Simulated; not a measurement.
# Levels of theory for Bi2S3 (Pnma)

What experiment reports for this phase, and the runs try to reproduce:
- band gap: about 1.3 eV (band gap, approximate experimental value from earlier reports; Rounded literature value cited in the theory part for comparison with the calculated gap; sample, method and temperature not stated; quoted in “Thermoelectric Performance of n-Type Magnetic Element Doped Bi2S3”, 2022, pmc:9096796)

The calculated numbers come from an electronic-structure code. The values are computed, non-magnetic.

Bi2S3 (Pnma) from a database structure, relaxed with r2SCAN+rVV10. The symmetry is Pnma (No. 62, orthorhombic); conventional cell a = 11.355 Å, b = 3.986 Å, c = 11.078 Å, 25.07 Å³ an atom. Around Bi lie 6 S at 2.68–3.04 Å; around Bi lie 5 S at 2.61–2.96 Å; around S lie 5 Bi at 2.61–3.04 Å; around S lie 3 Bi at 2.68–2.99 Å; around S lie 3 Bi at 2.71–2.74 Å.

```yaml
crystal:
  lattice:
    - [11.35534, 0.00000, 0.00000]
    - [0.00000, 3.98606, 0.00000]
    - [0.00000, 0.00000, 11.07824]
  atoms:
    - { symbol: Bi, position: [0.01328, 0.25000, 0.32557] }
    - { symbol: Bi, position: [0.98672, 0.75000, 0.67443] }
    - { symbol: Bi, position: [0.48672, 0.75000, 0.82557] }
    - { symbol: Bi, position: [0.51328, 0.25000, 0.17443] }
    - { symbol: Bi, position: [0.16086, 0.75000, 0.03270] }
    - { symbol: Bi, position: [0.83914, 0.25000, 0.96730] }
    - { symbol: Bi, position: [0.33914, 0.25000, 0.53270] }
    - { symbol: Bi, position: [0.66086, 0.75000, 0.46730] }
    - { symbol: S, position: [0.45092, 0.75000, 0.37143] }
    - { symbol: S, position: [0.54908, 0.25000, 0.62857] }
    - { symbol: S, position: [0.04908, 0.25000, 0.87143] }
    - { symbol: S, position: [0.95092, 0.75000, 0.12857] }
    - { symbol: S, position: [0.12164, 0.75000, 0.44265] }
    - { symbol: S, position: [0.87836, 0.25000, 0.55735] }
    - { symbol: S, position: [0.37836, 0.25000, 0.94265] }
    - { symbol: S, position: [0.62164, 0.75000, 0.05735] }
    - { symbol: S, position: [0.71415, 0.25000, 0.30669] }
    - { symbol: S, position: [0.28585, 0.75000, 0.69331] }
    - { symbol: S, position: [0.78585, 0.75000, 0.80669] }
    - { symbol: S, position: [0.21415, 0.25000, 0.19331] }
```

Relaxed lattice by functional, symmetry kept:
```
  functional  k mesh   a (Å)  b (Å)   c (Å)  volume (Å³/atom)
  PBE-D3(BJ)   2×6×2  11.147  3.978  10.961             24.30
r2SCAN+rVV10   2×6×2  11.355  3.986  11.078             25.07
```

Band edges at fixed r2SCAN+rVV10 geometry:
```
  level  k mesh  gap (eV)      kind                          edges  least direct gap (eV)
PBE+SOC   2×6×2      0.94  indirect  (1/3, 0, -0.062) → Γ–Z (0.30)                   0.97
 r2SCAN   2×6×2      1.64  indirect           (1/3, 0, -0.062) → Γ                   1.68
  HSE06   2×4×2      1.98  indirect  (1/3, 0, -0.062) → Γ–Z (0.30)                   2.01
   PBE0   2×4×2      2.59  indirect  (1/3, 0, -0.062) → Γ–Z (0.30)                   2.62
```
Wave cutoffs: 420 eV, 500 eV (r2SCAN).
Points off the special ones are mesh points or PBE's searched band edges, reused at the other levels. PBE's own run along the path (1.37 eV) came before the search for the edges and missed one, so it isn't listed.

With HSE06 the valence top lies at k = (1/3, 0, -0.062) and the conduction bottom at Γ–Z (0.30 of the way from Γ), 1.98 eV higher; the smallest vertical gap, at Γ–Z (0.40 of the way from Γ), is 2.01 eV.

Direct and least gap lie within 0.04 eV at some levels, so the kind of gap isn't settled.

Set against measured values:
- Gap, measured 1.3 eV: PBE+SOC 0.94 (-0.36), r2SCAN 1.64 (+0.34), HSE06 1.98 (+0.68), PBE0 2.59 (+1.29) eV.
Measured gaps include zero-point and thermal shifts, optical ones also the exciton binding, and spin-orbit coupling, which only the levels marked +SOC hold. Reports marked as nanostructured, strained, doped, implanted or mixed samples, and transport gaps, were set aside.

Coordinates of k points refer to the reciprocal vectors of the primitive cell of the runs.

The meshes of the hybrids are coarse, so their gaps aren't converged to the digits shown.

Run times: 7 timed runs behind this (inputs of 20 atoms) took 18 s to 4 min of wall time each (median 36 s), on one NVIDIA H100 GPU, with 2 threads of AMD EPYC 7R13 (Zen 3). Of these: PBE band structure, 20 s; r2SCAN single point, 21 s; PBE-D3(BJ) relaxation, 36 s; r2SCAN+rVV10 relaxation, 41 s; PBE0 single point, 3.5 min; HSE06 single point, 4 min. Each time covers all that its run computed. The hosts were shared with other jobs. The program was a development build.
